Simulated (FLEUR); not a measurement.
# In (R-3m) in FLEUR: notebook, part 2 of 2

FLEUR MaX-R8.1 (later development tree). The steps go on from the part before.

## 3. Equation of state, LDA, 24.83 Å³/atom (volume scaled by 0.94)

Input file inp.xml:

```xml
<?xml version="1.0" encoding="UTF-8" standalone="no"?>
<fleurInput fleurInputVersion="0.39">
   <comment>
      In                                                                                                  
   </comment>
   <calculationSetup>
      <cutoffs Kmax="4.1" Gmax="12.7" GmaxXC="12.7" numbands="0"/>
      <scfLoop itmax="60" minDistance="0.00001" maxIterBroyd="15" imix="Anderson" alpha="0.05" precondParam="0.0" spinf="2.0" sdNocoIR="T"/>
      <coreElectrons ctail="T" frcor="F" kcrel="0" coretail_lmax="0"/>
      <xcFunctional name="vwn" relativisticCorrections="F"/>
      <magnetism jspins="1"/>
      <soc l_soc="F" theta="0.0" phi="0.0" spav="F"/>
      <expertModes spex="0" secvar="F"/>
      <geometryOptimization l_f="F" forcealpha="1.0" forcemix="BFGS" epsdisp="0.00001" epsforce="0.00001"/>
      <ldaU l_linMix="F" mixParam="0.05" spinf="1.0"/>
   </calculationSetup>
   <cell>
      <bzIntegration valenceElectrons="63.0" mode="hist" fermiSmearingEnergy="0.00183747">
         <kPointListSelection listName="default-1"/>
         <!-- k-points included here -->
         <xi:include xmlns:xi="http://www.w3.org/2001/XInclude" href="kpts.xml"> </xi:include>
      </bzIntegration>
      <!-- symmetry operations included here -->
      <xi:include xmlns:xi="http://www.w3.org/2001/XInclude" href="sym.xml"> </xi:include>
      <bulkLattice scale="0.9795861087">
         <bravaisMatrix>
            <row-1>    3.1551563109229988     1.8216303454223248    15.5098577202194203</row-1>
            <row-2>   -3.1551563109229988     1.8216303454223248    15.5098577202194203</row-2>
            <row-3>    0.0000000000000000    -3.6432606908446497    15.5098577202194203</row-3>
         </bravaisMatrix>
      </bulkLattice>
   </cell>
   <atomSpecies>
      <species name="Indium (In)" element="In" atomicNumber="49">
         <mtSphere radius="2.66" gridPoints="879" logIncrement="0.015"/>
         <atomicCutoffs lmax="10" lnonsphr="10"/>
         <electronConfig flipSpins="F">
            <coreConfig>(1s1/2) (2s1/2) (2p1/2) (2p3/2) (3s1/2) (3p1/2) (3p3/2) (3d3/2) (3d5/2)</coreConfig>
            <valenceConfig>(4s1/2) (4p1/2) (4p3/2) (5s1/2) (4d3/2) (4d5/2) (5p1/2) (5p3/2)</valenceConfig>
            <stateOccupation state="(5p1/2)" spinUp="0.166667" spinDown="0.166667"/>
            <stateOccupation state="(5p3/2)" spinUp="0.333333" spinDown="0.333333"/>
         </electronConfig>
         <energyParameters s="5" p="5" d="4" f="4"/>
         <lo type="SCLO" l="0" n="4" eDeriv="0"/>
         <lo type="SCLO" l="1" n="4" eDeriv="0"/>
         <lo type="SCLO" l="1" n="4" eDeriv="1"/>
         <lo type="SCLO" l="2" n="4" eDeriv="2"/>
         <lo type="SCLO" l="3" n="4" eDeriv="2"/>
      </species>
   </atomSpecies>
   <atomGroups>
      <atomGroup species="Indium (In)">
         <relPos label="                   1">.2219877600 .2219877600 .2219877600</relPos>
         <relPos label="                   2">-.2219877600 -.2219877600 -.2219877600</relPos>
         <force calculate="T" relaxXYZ="TTT"/>
      </atomGroup>
      <atomGroup species="Indium (In)">
         <relPos label="                   3">.0000000000 .0000000000 .0000000000</relPos>
         <force calculate="T" relaxXYZ="TTT"/>
      </atomGroup>
   </atomGroups>
   <output dos="F" band="F" slice="F">
      <checks vchk="F" cdinf="F"/>
      <bandDOS minEnergy="-.5*Htr" maxEnergy="0.5*Htr" sigma="0.015" storeEVData="T"/>
      <vacuumDOS vacdos="F" integ="F" star="F" nstars="0" locx1="0.0" locy1="0.0" locx2="0.0" locy2="0.0" nstm="0" tworkf="0.0"/>
      <unfoldingBand unfoldBand="F" supercellX="1" supercellY="1" supercellZ="1"/>
      <plotting iplot="0" polar="F">
         <plot TwoD="T" vec1="  1.0  0.0  0.0" vec2="  0.0  1.0  0.0" vec3="  0.0  0.0  1.0" zero="  0.0  0.0  0.0" file="plot"/>
      </plotting>
      <chargeDensitySlicing numkpt="0" minEigenval="0.0" maxEigenval="0.0" nnne="0" pallst="F"/>
      <specialOutput eonly="F"/>
      <moessbauerParams electricFieldGradient="T" isomerShift="T" coreHyperfine="T" valenceHyperfine="T"/>
      <magneticCircularDichroism mcd="F" energyLo="-10.0" energyUp="0.0"/>
   </output>
  <!-- We include the file relax.xml here to enable relaxations (see documentation) -->
  <xi:include xmlns:xi="http://www.w3.org/2001/XInclude" href="relax.xml"> <xi:fallback/> </xi:include>
</fleurInput>
```

Potentials or basis: all-electron, FLAPW.

The run is started by

```console
$ inpgen -f crystal.txt -profile fastHighL
$ # inp.xml edited to the form shown
$ fleur_MPI
```

The log of the run:

```text
Welcome to FLEUR        (www.flapw.de)
      MaX-Release 8.1          (www.max-centre.eu)

 ========== k-point set info ==========
 Selected k-point list: default-1
 k-point list type: mesh
 9 x 9 x 9
 Number of k points: 85

 ------------Calculation Setup---------------------------
 Number of MPI-tasks      :            1
 Number of PE/node        :            1
 Number of OMP-threads    :            1
 Most efficient MPI parallelization for:
           1           5          17          85
 Additional eigenvalue parallelization possible
 Number of basis functions:          700
 Approximate size of matrices (H+S) per k-point:         0.007 GB
 --------------------------------------------------------
 Iteration:     1   Distance:       4.47508840 me/bohr^3
 Iteration:     2   Distance:       4.13014390 me/bohr^3
 Iteration:     3   Distance:       1.89524945 me/bohr^3
 Iteration:     4   Distance:       0.52556977 me/bohr^3
 Iteration:     5   Distance:       0.23291638 me/bohr^3
 Iteration:     6   Distance:       0.13998227 me/bohr^3
 Iteration:     7   Distance:       0.04382890 me/bohr^3
 Iteration:     8   Distance:       0.03770811 me/bohr^3
 Iteration:     9   Distance:       0.00974046 me/bohr^3
 Iteration:    10   Distance:       0.00065482 me/bohr^3
 Iteration:    11   Distance:       0.00053116 me/bohr^3
 Iteration:    12   Distance:       0.00014889 me/bohr^3
 Iteration:    13   Distance:       0.00002886 me/bohr^3
 Iteration:    14   Distance:       0.00001925 me/bohr^3
 Iteration:    15   Distance:       0.00000133 me/bohr^3

 ********************************************************************
 Run finished successfully
 Stop message:
   all done
 ********************************************************************
```

out.xml (last iteration):

```text
<iteration numberForCurrentRun="   15" overallNumber="   15">
         <energyParameters units="Htr">
            <atomicEP atomType="1" spin="1" branch="5s" branchLowest="-3.96" branchHighest="0.84" value="0.0602979211"/>
            <atomicEP atomType="1" spin="1" branch="5p" branchLowest="-2.44" branchHighest="1.44" value="0.2540964393"/>
            <atomicEP atomType="1" spin="1" branch="4d" branchLowest="-15.47" branchHighest="-0.22" value="-0.2533476118"/>
            <atomicEP atomType="1" spin="1" branch="4f" branchLowest="-9.99" branchHighest="1.91" value="0.5920050151"/>
            <loAtomicEP atomType="1" spin="1" branch="4s" branchLowest="-28.49" branchHighest="-3.96" value="-3.9640789117"/>
            <loAtomicEP atomType="1" spin="1" branch="4p" branchLowest="-23.39" branchHighest="-2.44" value="-2.4493753763"/>
            <loAtomicEP atomType="1" spin="1" branch="4p" branchLowest="-23.39" branchHighest="-2.44" value="-2.4493753763"/>
            <loAtomicEP atomType="1" spin="1" branch="4d" branchLowest="-15.47" branchHighest="-0.22" value="-0.2638836544"/>
            <loAtomicEP atomType="1" spin="1" branch="4f" branchLowest="-9.99" branchHighest="1.91" value="0.5920071015"/>
[... 129 lines left out ...]
            <FockExchangeEnergyValence value="0.0000000000"/>
            <FockExchangeEnergyCore value="0.0000000000"/>
            <atomTypeDependentContributions atomType="1">
               <electronNucleiInteractionDifferentMTs value="14248.8170201820"/>
               <MadelungTerm value="-40.4810785848"/>
            </atomTypeDependentContributions>
            <atomTypeDependentContributions atomType="2">
               <electronNucleiInteractionDifferentMTs value="7124.3909531468"/>
               <MadelungTerm value="-20.2519081563"/>
            </atomTypeDependentContributions>
            <tkbTimesEntropy value="0.0005242771"/>
            <freeEnergy value="-17634.3417799910"/>
            <extrapolationTo0K value="-17634.3415178524"/>
         </totalEnergy>
         <densityConvergence units="me/bohr^3">
            <chargeDensity spin="1" distance="0.0000013259"/>
         </densityConvergence>
      </iteration>
```

It took 4.8 min on 1 thread of Arm Neoverse V2, shared host; peak memory 0.16 GiB.

Results:

```
Free energy                                           : -479854.8854 eV
Band gap on the k mesh                                : none (metal or under the smearing width)
Valence electrons inside the program's atomic spheres : In 19.48 (radii In 2.66 bohr)
```

## 4. Equation of state, LDA, 25.36 Å³/atom (volume scaled by 0.96)

inp.xml, as its differences from that of step 3:

```diff
@@ -24,3 +24,3 @@
       <xi:include xmlns:xi="http://www.w3.org/2001/XInclude" href="sym.xml"> </xi:include>
-      <bulkLattice scale="0.9795861087">
+      <bulkLattice scale="0.9864848297">
          <bravaisMatrix>
```

The run is started by

```console
$ inpgen -f crystal.txt -profile fastHighL
$ # inp.xml edited to the form shown
$ fleur_MPI
```

Run time: 4.9 min. Hardware: 1 thread of Arm Neoverse V2, shared host; peak memory 0.16 GiB.

The run converged. Its results:

```
Free energy                                           : -479854.8784 eV
Band gap on the k mesh                                : none (metal or under the smearing width)
Valence electrons inside the program's atomic spheres : In 19.47 (radii In 2.66 bohr)
```

## 5. Equation of state, LDA, 26.42 Å³/atom

inp.xml, as its differences from that of step 4:

```diff
@@ -24,3 +24,3 @@
       <xi:include xmlns:xi="http://www.w3.org/2001/XInclude" href="sym.xml"> </xi:include>
-      <bulkLattice scale="0.9864848297">
+      <bulkLattice scale="1.0000000000">
          <bravaisMatrix>
```

The run is started by

```console
$ inpgen -f crystal.txt -profile fastHighL
$ # inp.xml edited to the form shown
$ fleur_MPI
```

Wall time 5.3 min (1 thread of Arm Neoverse V2, shared host); peak memory 0.17 GiB.

It converged, with:

```
Free energy                                           : -479854.8393 eV
Band gap on the k mesh                                : none (metal or under the smearing width)
Valence electrons inside the program's atomic spheres : In 19.44 (radii In 2.66 bohr)
```

## 6. Equation of state, LDA, 27.48 Å³/atom (volume scaled by 1.04)

inp.xml, as its differences from that of step 5:

```diff
@@ -24,3 +24,3 @@
       <xi:include xmlns:xi="http://www.w3.org/2001/XInclude" href="sym.xml"> </xi:include>
-      <bulkLattice scale="1.0000000000">
+      <bulkLattice scale="1.0131594038">
          <bravaisMatrix>
```

Potentials or basis: all-electron, FLAPW.

The run is started by

```console
$ inpgen -f crystal.txt -profile fastHighL
$ # inp.xml edited to the form shown
$ fleur_MPI
```

It took 5.3 min on 1 thread of Arm Neoverse V2, shared host; peak memory 0.17 GiB.

It converged, with:

- Free energy: -479854.7731 eV
- Band gap on the k mesh: none (metal or under the smearing width)
- Valence electrons inside the program's atomic spheres: In 19.42, 19.41 (radii In 2.66 bohr)

## 7. Equation of state, LDA, 28.00 Å³/atom (volume scaled by 1.06)

inp.xml, as its differences from that of step 6:

```diff
@@ -24,3 +24,3 @@
       <xi:include xmlns:xi="http://www.w3.org/2001/XInclude" href="sym.xml"> </xi:include>
-      <bulkLattice scale="1.0131594038">
+      <bulkLattice scale="1.0196128224">
          <bravaisMatrix>
```

The run is started by

```console
$ inpgen -f crystal.txt -profile fastHighL
$ # inp.xml edited to the form shown
$ fleur_MPI
```

It took 5.8 min on 1 thread of Arm Neoverse V2, shared host; peak memory 0.17 GiB.

It converged, with:

| Property | Result |
| --- | --- |
| Free energy | -479854.7318 eV |
| Band gap on the k mesh | none (metal or under the smearing width) |
| Valence electrons inside the program's atomic spheres | In 19.40 (radii In 2.66 bohr) |

## 8. Equation of state, LDA

Potentials or basis: all-electron, FLAPW.

No new run: the results of the series are fitted here.

What came out:

| Property | Result |
| --- | --- |
| Equilibrium volume | 24.72 Å³/atom (rough: see the caveat) |
| Bulk modulus at fixed shape and positions | 48 GPa (rough) |

Energy against volume, from the lowest point:
```
volume (Å³/atom)  energy (meV/atom)
          24.834               0.00
          25.363               2.32
          26.419              15.36
          27.476              37.43
          28.005              51.18
```

Caveat: the minimum lies near or beyond the end of the volumes run; the cell was scaled at fixed shape and fractional positions, which overstates the stiffness of a crystal with free parameters, most of all of layers and chains.
